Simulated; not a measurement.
CuCl2 under changes of volume

One of the cells (29.413 Å³/atom); the others are scaled copies at fixed shape and fractional positions:

```
CELL_PARAMETERS angstrom
4.52065 0.00000 0.00000
0.00000 4.52065 0.00000
0.00000 0.00000 4.31771
ATOMIC_POSITIONS crystal
Cu 0.00000 0.00000 0.00000
Cl 0.00000 0.50000 0.00000
Cl 0.50000 0.00000 0.00000
```

Measurements of this composition are mostly on another form, of space group No. 12.

* Program: an electronic-structure code
* Functional: LDA
* Potentials or basis: all-electron LAPW, scalar-relativistic
* Cutoff: 285 eV (chosen from the basis error)
* Basis error allowed: 0.002 eV/atom
* k mesh: 6 × 6 × 6
* Occupations: fermi-dirac, width 0.05 eV
* Spin: no spin polarisation

```tsv
volume (Å³/atom)	energy over the lowest point (meV/atom)	pressure (GPa)
27.648	0.00	-1.2
28.236	5.98	-2.0
28.824	14.74	-2.7
29.413	25.92	-3.3
30.001	?	?
30.589	54.33	-4.3
31.177	71.07	-4.7
```

Problem. What does the run at 30.001 Å³/atom give?

Solution. Energy over the lowest point 39.20 meV/atom; pressure -3.9 GPa.

Worked out: A Birch-Murnaghan fit of order 3 (a polynomial in V^(-2/3)) to the other rows has its minimum at 26.88 Å³/atom, just outside them, with B0 = V·E''(V) = 47 GPa and B' = 5.0 at fixed shape and positions, which overstates the stiffness. It gives 39.20 meV/atom at 30.001 Å³/atom, against the run's 39.20, and -dE/dV = -3.9 GPa, against -3.9.

Energies are extrapolated to zero smearing.

Caveats: an odd number of electrons without spin polarisation forces a metal; a magnetic or distorted state may lie lower; the run has no spin polarisation.

Timing: 7 timed runs behind this (LDA single point; inputs of 3 atoms) needed 10 s of wall time each, on 2 threads of Arm Neoverse V2. Launch command: `dft run input.yaml --threads 2 --pin off --max-ram 8192MiB --backend cpu --events-out ev --progress --plain --runs-dir out`. The hosts were shared, and the program was a development build.
